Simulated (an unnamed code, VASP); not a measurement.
# Tl3Cl: VASP beside the unnamed code

The input INCAR:

```
  ALGO = Normal
  EDIFF = 1E-7
  ENCUT = 550
  GGA = CA
  ISIF = 2
  ISMEAR = 0
  LASPH = True
  LCHARG = False
  LREAL = False
  LWAVE = False
  NELM = 60
  PREC = Accurate
  SIGMA = 0.02
```

KPOINTS

```
k-points
0
Gamma
  6 6 6
```

File POSCAR:

```
Tl3Cl
1.0
    5.0136800000      0.0000000000      0.0000000000
    0.0000000000      5.0136800000      0.0000000000
    0.0000000000      0.0000000000      5.0136800000
Tl Cl
3 1
Cartesian
    2.5068400000      2.5068400000      0.0000000000
    2.5068400000      0.0000000000      2.5068400000
    0.0000000000      2.5068400000      2.5068400000
    0.0000000000      0.0000000000      0.0000000000
```

input.yaml

```yaml
crystal:
  lattice:
    - [5.01368, 0.0, 0.0]
    - [0.0, 5.01368, 0.0]
    - [0.0, 0.0, 5.01368]
  atoms:
    - { symbol: Tl, position: [0.5, 0.5, 0.0] }
    - { symbol: Tl, position: [0.5, 0.0, 0.5] }
    - { symbol: Tl, position: [0.0, 0.5, 0.5] }
    - { symbol: Cl, position: [0.0, 0.0, 0.0] }
hamiltonian:
  xc: lda
  pseudopotentials: { kind: paw }
kpoints:
  mp_grid: { grid: [6, 6, 6] }
scf:
  occupations: { method: gaussian, width: 0.02 }
output:
  forces: true
  stress: true
  eigenvalues: true
```

The cell comes from a database or a generator and needn't be the stable form of this composition.

Alike in both runs: task single point; functional LDA; k mesh 6 × 6 × 6; occupations gaussian, width 0.02 eV; no spin polarisation.

|  | VASP | unnamed code |
| --- | --- | --- |
| version | VASP 6.6.1 | unnamed code |
| potentials or method | VASP PAW LDA potentials, release 64 (Tl_d_GW, Cl_GW) | unnamed-code PAW |
| plane-wave cutoff (eV) | 550 | 420 |
| valence electrons in the cell | 52 | 46 |

The unnamed code gave:

| Quantity | Value |
| --- | --- |
| gap on the k mesh at the Fermi level (eV) | none |
| pressure (GPa) | -3.9 |

Task: Which values does VASP return?

Result: gap on the k mesh at the Fermi level (eV): none; pressure (GPa): -4.0.

A gap of «none» marks a metal or a gap that the smearing closes. The two sets of potentials don't hold the same shells in valence.

Caveats: the PAW data sets come from PBE, with cores solved anew for the run's functional, which leaves a small shift of forces and pressure (unnamed code). Spin-orbit coupling is left out, which matters for the levels of Tl.

Run times:

- unnamed code: 1.9 s of wall time on 2 threads of an Intel Xeon Platinum 8223CL (Skylake/Cascade Lake), started by `dft run input.yaml --threads 2 --pin off --max-ram 5632MiB --backend cpu --events-out ev --progress --plain --runs-dir out`.

Each time is that of a single run on a shared host, so it is rough. A time includes anything else that the run computed. The unnamed code was a development build.
